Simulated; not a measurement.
The cell is COD entry 9008744, as deposited and not checked against the literature; nothing was relaxed.

A run of the program printed the following.

```
Th: projections on atomic orbitals take those of the free atom [Xe 4f14 5d10] 5f0 6s2 6p6 6d2 7s2, of charge +0.00 (hamiltonian.pseudopotentials.projection_atoms); the dataset's partial waves leave at most 9.8e-5 of an orbital's norm unspanned inside its sphere
Th: output.efg is read without spin–orbit coupling, which moves field gradients at and beside such atoms by some per cent and up to a factor of two; PAW files take it under magnetization.noncollinear and magnetization.spin_orbit
Engine: dft
Pseudopotentials: kind: paw
Pseudopotential: Th, paw, valence charge 12, recommended cutoff 420 eV (normal)
Pseudopotential: S, paw, valence charge 6, recommended cutoff 420 eV (normal)
Functional definition: PBE
  parameter kappa = 0.804
  parameter beta = 0.06672455060314922
  exchange = pbe_x(kappa = kappa, mu = beta*pi^2/3)
  correlation = pbe_c(beta = beta)
Crystal: 2 atoms, lattice volume = 45.861 Å³
Basis set: ecut = 420 eV, 893 PW (Γ), exchange–correlation on 54×54×54 points (8 copies of the dense FFT grid, shifted against one another)
Bands: 13, of which v1, the nominal top of the filled ones, is band 9 counted from 1 (8 counted from 0)
Symmetry: 48 space group operations
Space group: Fm-3m (ITA 225), of the structure as read, at distance tolerance 3.6e-5 Å
k-points: 29 of 512
Non-local potential: Th, projectors of the file, l = 0: 3, l = 1: 2, l = 2: 2, l = 3: 3
Non-local potential: S, projectors of the file, l = 0: 2, l = 1: 2, l = 2: 2
PAW form: soft (Blöchl's): semilocal exchange-correlation on the pseudo side does not see the compensation charge
PAW one-centre angular grid: Th, 590 points (default); XC on 64 Gauss nodes
PAW one-centre angular grid: S, 110 points (default); XC on 64 Gauss nodes
Initial density: superposition of atomic densities (neutral atoms: chi_scale 0, normalization atom), corrected by the library's trained network
Initial wavefunctions: pseudopotential atomic-orbital guess
Functional: x = pbe(κ = 0.804, μ = 0.2195149727645171), c = pbe(β = 0.06672455060314922)
SCF iter   1: F=—  HF=-14139.411185 eV  |F-HF|=—  |Δ(HF+E_count)|=         —  Δρ=2.41e-3  dr2=1.11e-3  ethr=1.77e-3  ⟨swp⟩=5.6  Hψ=1999  notcnv=0
preconditioner: auto → Kerker (q_TF=auto, 2.335 Å⁻¹)  [metal: Δε(μ)=0.010 eV  Ē_g=11.892 eV  σ=0.010 eV  W_gap=0.25  n_scr=14 (ndim 8)  ℏωp=21.9 eV  f_vac=0.000  D(μ)=5.31/eV (n_scr^D=64)]
SCF iter   2: F=—  HF=-14139.410442 eV  |F-HF|=—  |Δ(HF+E_count)|=   7.43e-4  Δρ=1.39e-3  dr2=3.10e-4  ethr=6.18e-6  ⟨swp⟩=2.6  Hψ=1011  notcnv=0  defer=1
SCF iter   3: F=—  HF=-14139.410854 eV  |F-HF|=—  |Δ(HF+E_count)|=   4.12e-4  Δρ=2.41e-4  dr2=8.36e-6  ethr=1.72e-6  ⟨swp⟩=2.0  Hψ=636  notcnv=0  defer=1
SCF iter   4: F=—  HF=-14139.410903 eV  |F-HF|=—  |Δ(HF+E_count)|=   4.88e-5  Δρ=9.14e-5  dr2=1.43e-6  ethr=4.64e-8  ⟨swp⟩=2.7  Hψ=616  notcnv=0  defer=1
iter 5 did not close the SCF: its close was put off for the readings that it lacked (scf_convergence_deferred on its scf_iter line)
SCF iter   5: F=-14139.410904 eV  HF=-14139.410904 eV  |F-HF|=2.25e-8  |Δ(HF+E_count)|=   1.16e-6  Δρ=1.28e-5  dr2=2.87e-8  ethr=7.95e-9  ⟨swp⟩=2.9  Hψ=609  notcnv=0  defer=1
SCF iter   6: F=-14139.410904 eV  HF=-14139.410904 eV  |F-HF|=4.29e-10  |Δ(HF+E_count)|=   2.60e-8  Δρ=1.95e-6  dr2=8.49e-10  ethr=1.60e-10  ⟨swp⟩=2.9  Hψ=1349  notcnv=0
SCF 1 converged in 6 iterations: F = -14139.410904 eV  dr2 = 8.49e-10
  greatest PAW one-centre occupation: 0.977 electrons in one spin orbital (limit 2), on the Th atom at site 0 (counted from 0), in its partial waves of l = 0
NSCF: frozen V_eff on 57 k-points
SCF converged after 6 iterations
Free energy (F): -14139.410904 eV
Harris-Foulkes:  -14139.410904 eV  (|F-HF|=4.29e-10)
Internal energy: -14139.409335 eV  (E = F + TS)
E sigma→0 (E₀):  -14139.410119 eV
Entropy (-TS):   -0.001570 eV (-0.785 meV/atom)
Fermi energy:    15.154391 eV
--- Per-component energies (eV) ---
  E_band       = 24.119340
  E_kinetic    = 337.884967
  E_local      = -384.667521  (includes V_loc(G=0)·N_el)
  E_nonlocal   = 188.610110
  E_hartree    = 101.390919
  E_xc         = -487.769415
  E_vxc        = -267.628573  (∫ρ·V_xc dr)
  E_paw        = -12650.289196  (= ΣΔE_a)
  E_vpaw       = -52.861427  (= ΣTr[D̂ρ^β])
  E_aug_tail   = 0.000002  (compensation charges beyond the density's cutoff)
  E_ewald      = -1244.569201
  E_smearing   = -0.001570  (= −TS)
  E_closure    = 0.000000  (closes the sum)
  Σ components = -14139.410904   (vs F -14139.410904, Δ=0.00e0)
--- Forces (eV/Å), atoms counted from 1 ---
  atom   1  Th     0.00000000     0.00000000     0.00000000
  atom   2  S      0.00000000    -0.00000000    -0.00000000
  max |Σ_I F_I| component: 9.01e-30 eV/Å
--- Stress (GPa, compression-positive) ---
        2.361297      -0.000000      -0.000000
       -0.000000       2.361297      -0.000000
        0.000000       0.000000       2.361297
  P = ⅓ Tr σ = 2.3613 GPa (23.613 kbar)
--- PAW observables at the nuclei: V_zz in 10²¹ V/m², potentials from the cell's mean, atoms counted from 1 ---
  atom   1  Th V_zz =    -0.000000   η = 0.0000   by run symmetry: forbidden
            electrostatic potential = -20420.501406 V   contact ρ = 31074521.936798 e/Å³
  atom   2  S  V_zz =    +0.000000   η = 0.0000   by run symmetry: forbidden
            electrostatic potential = -1642.671925 V   contact ρ = 19765.005926 e/Å³
--- Band table (eV; the first three rows and the last of 29) ---
  k-point 0: bands = ["-24.6900", "-2.4225", "-2.4225", "-2.4225", "0.2259", "10.9927", "10.9927", "10.9927", "14.6181", "14.6181", "14.6181", "15.8446", "15.8446"]
  k-point 1: bands = ["-24.6806", "-2.8060", "-2.4354", "-2.4354", "0.6750", "10.4134", "10.6743", "10.6743", "14.4211", "14.8406", "14.8406", "16.2404", "16.2404"]
  k-point 2: bands = ["-24.6578", "-3.4692", "-2.4661", "-2.4661", "1.5102", "9.3391", "10.0711", "10.0711", "14.5035", "15.4085", "15.4085", "16.8334", "16.8334"]
  k-point 28: bands = ["-24.6048", "-3.1699", "-3.1699", "-3.1632", "1.2925", "9.3551", "11.0251", "11.0251", "14.7379", "14.7379", "16.9295", "16.9295", "17.0401"]
--- Löwdin populations: 2 sites ---
  site symbol       q [e]
     0     Th     11.9965
     1      S      5.8906
  spilling = 0.006269 (of n_electrons = 18.000000)
--- Bader charges: 2 sites ---
  site symbol  charge [e]  shift [e]
     0     Th      1.6418     0.0000
     1      S     -1.6418     0.0000
  estimated error of the sums over rays = 2.4e-4 e
```

The cell and starting positions:

```
CELL_PARAMETERS angstrom
0.00000 2.84100 2.84100
2.84100 0.00000 2.84100
2.84100 2.84100 0.00000
ATOMIC_POSITIONS crystal
Th 0.00000 0.00000 0.00000
S 0.50000 0.50000 0.50000
```

Parts of the input that the log doesn't repeat:

```yaml
  band_path:
    path:
      - [0.0, 0.0, 0.0]
      - [0.5, 0.0, 0.5]
      - [0.625, 0.25, 0.625]
      - [0.375, 0.375, 0.75]
      - [0.0, 0.0, 0.0]
      - [0.5, 0.5, 0.5]
      - [0.5, 0.25, 0.75]
      - [0.5, 0.0, 0.5]
    npoints: 8
output:
  forces: true
  stress: true
  eigenvalues: true
  efg: { contact_densities: true }
  populations: true
  bader: true
  dos: { projected: true, de: 0.2, e_range: [-14, 8] }
```

Q: Write the input that produced this log.

A: 
```yaml
crystal:
  lattice:
    - [0.0, 2.841, 2.841]
    - [2.841, 0.0, 2.841]
    - [2.841, 2.841, 0.0]
  atoms:
    - { symbol: Th, position: [0.0, 0.0, 0.0] }
    - { symbol: S, position: [0.5, 0.5, 0.5] }
kpoints:
  mp_grid: { grid: [8, 8, 8] }
  band_path:
    path:
      - [0.0, 0.0, 0.0]
      - [0.5, 0.0, 0.5]
      - [0.625, 0.25, 0.625]
      - [0.375, 0.375, 0.75]
      - [0.0, 0.0, 0.0]
      - [0.5, 0.5, 0.5]
      - [0.5, 0.25, 0.75]
      - [0.5, 0.0, 0.5]
    npoints: 8
scf:
  occupations: { method: fermi_dirac, width: 0.01 }
hamiltonian:
  xc: pbe
  pseudopotentials: { kind: paw }
output:
  forces: true
  stress: true
  eigenvalues: true
  efg: { contact_densities: true }
  populations: true
  bader: true
  dos: { projected: true, de: 0.2, e_range: [-14, 8] }
```
This is the input that was run; digits and keys that the log doesn't show could differ in an equivalent one.

The run behind this (2 atoms in its input) took 12 s of wall time on one thread (processor not recorded). The program was a development build.
